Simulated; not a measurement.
Runs of the program on LiBr. The structure is cubic, space group Fm-3m (No. 225). Conventional cell: a = 5.501 Å, b = 5.501 Å, c = 5.501 Å, α = 90.00°, β = 90.00°, γ = 90.00°. Br (site symmetry m-3m) is surrounded by 6 Li at 2.75 Å. Around Li (site symmetry m-3m) lie 6 Br at 2.75 Å.

```csv
potentials or basis,cutoff (eV),basis error allowed,gap on the mesh (eV),pressure (GPa)
"all-electron LAPW, inner shells corrected to Dirac's equation",141,0.001 eV/atom,4.76,-1.3
all-electron PAW datasets made for the crystal,180,-,4.76,-1.3
"all-electron LAPW, non-relativistic",141,0.001 eV/atom,(a),-1.1
"all-electron LAPW, scalar-relativistic",141,0.001 eV/atom,4.76,-1.3
```

Alike in all rows: task band structure; level PBEsol; no spin polarisation; cell as given; k mesh 8 × 8 × 8; smearing fermi-dirac 0.05 eV.

Task: Fill in the values left out.

Result: (a) 5.10.

Caveats: relativity is left out, which matters for the heavier elements (some runs).

A k mesh can miss the band edges, and the runs leave out spin-orbit coupling on Br.

The runs don't all hold the same shells in valence.

Time and hardware: 4 timed runs behind this (PBEsol band structure; inputs of 2 atoms) took 5.6 to 5.8 s of wall time each, on one thread of Arm Neoverse V1. The hosts were shared with other jobs. The program was a development build.
